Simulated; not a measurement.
Free-standing chains of the atoms of YAs, named by their start (strip: triangular double chain, ladder: square double chain); atoms and period are relaxed, and energies count from relaxed bulk YAs (Fm-3m, 23.74 Å³/atom, gap on the mesh 0.00 eV).

Computed with DFT PBEsol, scalar-relativistic, plane waves, PAW.

Cutoff 420 eV, Gaussian smearing of 0.05 eV, energies at zero smearing, symmetry of each start kept, collinear spin where a moment is listed.

```tsv
start	atoms	k mesh	excess energy (eV per host atom)	period (Å)	gap on the mesh (eV)	highest filled level or Fermi level under vacuum (eV)
linear chain	2	1×1×13	2.653	5.242	0.39	-
dimerised chain	2	1×1×13	2.653	5.241	0.39	-
zigzag chain	2	1×1×14	2.445	4.047	0.23	-
ladder chain	4	1×1×13	1.555	5.424	1.26	4.26
strip chain*	2	1×1×23	2.457	4.038	0.20	-
```

Zero in every row: size of the moment (μB per cell).

* ends far from its start.

An odd mesh misses points on the zone edge, so a gap read on it can be too wide.

Each run keeps its start's symmetry and one magnetic start, so lower states can exist. Rows stand on unlike meshes and boxes, so starts that end alike can differ by a few hundredths of an eV per atom.

Cost: 5 runs of about 18 core-minutes in all, on Arm Neoverse V1 (shared hosts).